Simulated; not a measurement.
InP: computed properties

These are results of an electronic-structure code, DFT PBE, scalar-relativistic, plane waves, PAW, not measurements.

Plane waves to 420 eV, a k mesh through Γ of 12×12×6 on the computed 4-atom cell and Gaussian smearing (0.02 eV); no spin polarisation.

The structure is relaxed at this level of theory with its symmetry kept. This wurtzite form isn't the usual stable structure of the compound.

```yaml
crystal:
  lattice:
    - [4.20747, 0.00000, 0.00000]
    - [-2.10374, 3.64378, 0.00000]
    - [0.00000, 0.00000, 6.90212]
  atoms:
    - { symbol: In, position: [0.66667, 0.33333, 0.50010] }
    - { symbol: In, position: [0.33333, 0.66667, 0.00010] }
    - { symbol: P, position: [0.66667, 0.33333, 0.87490] }
    - { symbol: P, position: [0.33333, 0.66667, 0.37490] }
```

| Item | Value |
| --- | --- |
| Space group | P6_3mc (No. 186) |
| Volume per atom | 26.45 Å³ |
| Formation energy from the elements' standard states (uncorrected) | -0.239 eV/atom |
| Kohn–Sham band gap | 0.50 eV, direct at Γ |
| Löwdin character of the top 1 eV of the valence band | P 3p 80 %, In 5p 17 % |
| Löwdin character of the lowest 1 eV of the conduction band | In 5s 36 %, P 3s 23 %, P 3p 23 %, In 5p 14 % |
| Electron masses at the edge by Cartesian direction of the standard setting (m_e; degenerate bands sorted by energy; no spin-orbit coupling) | x: 0.047; y: 0.047; z: 0.044 |
| Hole masses at the edge by Cartesian direction of the standard setting (m_e; degenerate bands sorted by energy; no spin-orbit coupling) | x: 1.1, 0.048; y: 1.1, 0.048; z: 1.1, 1.1 |
| Bulk modulus | 59 GPa |
| Its pressure derivative | 4.7 |
| Electronic dielectric constant xx, yy, zz of the standard setting (independent particles) | 11.6, 11.6, 11.8 |
| Bader charges (e) | In (2 in the cell) 0.89, P (2 in the cell) -0.89 |

Time and hardware: 13 of the runs behind this needed 5.6 s to 4.2 min of wall time each (median 22 s), on one thread of AMD EPYC 9R14 (Zen 4) or Intel Xeon Platinum 8488C (Sapphire Rapids), where recorded. Among them: PBE fixed-volume relaxation (7 runs), 17 to 28 s each; PBE cell relaxation, 41 s; PBE single point, 79 s. Launch command of the longest: `dft run input.yaml --threads 1 --pin off --max-ram 2560MiB --backend cpu --events-out ev --progress --plain --runs-dir out`. This isn't a like-for-like benchmark. Some hosts were shared, and the program was a development build.
